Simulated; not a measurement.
CaIn: the change of energy less free atoms and pressure with volume per atom

Results calculated with an electronic-structure code, not measured. Periodic Kohn-Sham DFT of a crystal at fixed atoms; pressure and stress are positive in compression; the energy is the free energy less that of spherical unpolarised free atoms; site moments are those in the method's own spheres, positive along +z.

Cell of the first row (space group Pm-3m, No. 221):
```
cell vectors (Å)
   3.7656     0.0000     0.0000
   0.0000     3.7656     0.0000
   0.0000     0.0000     3.7656
atoms (fractions of the cell vectors)
Ca  0.00000  0.00000  0.00000
In  0.50000  0.50000  0.50000
```

Settings of every row: method all-electron LAPW; functional LDA; relativity scalar; k mesh 9x9x9; filling fermi-dirac; smearing width 0.05 eV; basis error target 1 meV/atom; nucleus gaussian.

Atom start moment: 0 on all atoms.

Limits: the cell comes from a prototype or a list of computed structures and needn't be the stable phase.

| row | volume per atom (Å³) | energy less free atoms (eV/atom) | pressure (GPa) |
| --- | --- | --- | --- |
| 1 | 26.697 | -3.2707 | -1.104 |
| 2 | 27.818 | ? | ? |
| 3 | 28.386 | -3.2476 | -3.155 |
| 4 | 28.954 | -3.2354 | -3.694 |
| 5 | 30.089 | -3.2059 | -4.582 |

Question: what energy less free atoms and pressure should row 2 give?

Worked fit of energy less free atoms. Take u = (V_r/V)^(2/3) − 1 with V_r = 28.67 Å³ an atom, which is twice the finite (Eulerian) strain; such expansions in the strain, on which the Birch-Murnaghan equation of state is built, carry the rest volume and the bulk modulus. The shown rows have u = 0.04868, 0.00666, -0.00655, -0.03169. Least squares give energy less free atoms = −3.24174 − 0.9198 × u + 6.674 × u² eV/atom; a straight line predicts inner rows, each left out in turn, worse (root mean square 0.0068 against 6.2e-05 eV/atom). All shown rows lie on it to the printed digit. The withheld row has u = 0.02032, so the fit gives −3.24174 − 0.9198 × (0.02032) + 6.674 × (0.02032)² = -3.2577 eV/atom.

The calculation gave -3.2577 eV/atom. The fit meets it to the printed digit.

Worked fit of pressure. Take u = (V_r/V)^(2/3) − 1 with V_r = 28.67 Å³ an atom, which is twice the finite (Eulerian) strain; such expansions in the strain, on which the Birch-Murnaghan equation of state is built, carry the rest volume and the bulk modulus. The shown rows have u = 0.04868, 0.00666, -0.00655, -0.03169. Least squares give pressure = −3.4331 + 40.824 × u + 144.21 × u² GPa; a straight line predicts inner rows, each left out in turn, worse (root mean square 0.15 against 0.00052 GPa). All shown rows lie on it to the printed digit. The withheld row has u = 0.02032, so the fit gives −3.4331 + 40.824 × (0.02032) + 144.21 × (0.02032)² = -2.544 GPa.

The calculation gave -2.546 GPa. The fit lies 0.002 GPa (0.058 % of the column's range) above it; its largest miss of a shown row is 0.000 GPa.

Cost: 5 timed runs behind this (inputs of 2 atoms) took 5.8 to 11 s of wall time each (median 5.9 s), on one thread (processor not recorded). The program was a development build.
